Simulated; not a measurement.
## In2SbAs: single point with PBEsol

The system is In2SbAs.

```
Sb In As
1.0
     2.26983    1.31049    7.40137
    -2.26983    1.31049    7.40137
     0.00000   -2.62098    7.40137
Sb In As
1 2 1
Cartesian
  0.0221 0.0460 13.8364
  0.0057 0.0124 10.9746
  0.0130 -0.0544 0.0932
  -0.0104 0.0008 2.7663
```

The cell comes from a database or a generator and needn't be the stable form of this composition.

The cell isn't the ideal one: atoms moved at random, drawn with an rms of 0.05 Å.

```json
{"Program": "unnamed code", "Task": "single point", "Functional": "PBEsol", "Potentials or basis": "all-electron LAPW, scalar-relativistic", "Cutoff": "272 eV (chosen from the basis error)", "Basis error allowed": "0.001 eV/atom", "k mesh": "7 × 7 × 7", "Occupations": "fermi-dirac, width 0.05 eV", "Spin": "no spin polarisation"}
```

```json
{
 "Pressure": "-2.1 GPa",
 "Largest force": "0.669 eV/Å",
 "Band gap on the k mesh": "0.07 eV, direct",
 "Loewdin charges": "Sb +0.06; In +0.15, +0.01; As -0.16 e"
}
```

Forces in eV/Å, atoms in the order of the input:
```
Sb  -0.051 -0.665  0.059
In  -0.081 -0.042 -0.023
In   0.035  0.652 -0.005
As   0.097  0.055 -0.030
```

Stress tensor (GPa, compression positive):
```
-2.84  0.01  0.00
 0.01 -1.45  0.55
 0.00  0.55 -1.95
```

Levels at points of the mesh, in eV from the valence-band top:
```tsv
k point	band 41	band 42	band 43	band 44	band 45	band 46	band 47	band 48
(0.00, 0.00, 0.00)	-1.17	-1.09	-0.24	-0.06	0.16	0.72	3.15	3.20
```

It took 5.3 min on 2 threads of AMD EPYC 7R43 64-Core Processor (Zen 3) (shared host), peak memory 1.8 GiB.

Caveat: spin-orbit coupling is left out, which moves the levels of the heavy elements; an odd mesh through Γ misses points on the zone boundary, where band edges often lie.
